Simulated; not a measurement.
**Stability checks on a candidate for ScIn3**

It was relaxed at this level from a cell as deposited in COD.

These are results of DFT PBE, scalar-relativistic, plane waves, PAW, not measurements. Cutoff 420 eV, Γ-centred 10×10×10 mesh (4-atom cell), Gaussian smearing of 0.10 eV, no spin polarisation.

Space group Pm-3m (No. 221). a = 4.537 Å, b = 4.537 Å, c = 4.537 Å, α = 90.00°, β = 90.00°, γ = 90.00°
| atom | site | symmetry | x | y | z |
| --- | --- | --- | --- | --- | --- |
| Sc | 1a | m-3m | 0.0000 | 0.0000 | 0.0000 |
| In | 3c | 4/mm.m | 0.0000 | 0.5000 | 0.5000 |

Energies over the elements count from the elements' standard structures at the same level, with no fitted energy shifts.

Question: These tests were run: energy against the elements; random kick, then relaxation without symmetry; phonons on a 2×2×2 q mesh; elastic tensor. What do they show?

Answer:

```csv
test,result
energy against the elements,−0.31 eV/atom
"random kick, then relaxation without symmetry",returns
phonons on a 2×2×2 q mesh,no imaginary mode on the mesh
elastic tensor,least eigenvalue 22 GPa
```

It fails none of these tests. Competing phases weren't compared here.

The kick test ran on a coarse mesh. The run for the phonons used a 10×10×10 k mesh and Fermi–Dirac smearing of 0.15 eV. The run for the elastic tensor used a 10×10×10 k mesh and Fermi–Dirac smearing of 0.15 eV.

Wall times, where recorded: PBE single point (2 runs, 4 atoms), 10 to 20 s each; PBE cell relaxation (2 runs, 4 atoms), 11 to 57 s each; PBE elastic-constant run (4 atoms), 2.2 min; PBE phonon run, 21 min. They ran on one thread of Intel Xeon at 2.7 GHz. Each time covers all that its run computed. The hosts were shared with other jobs. The program was a development build.
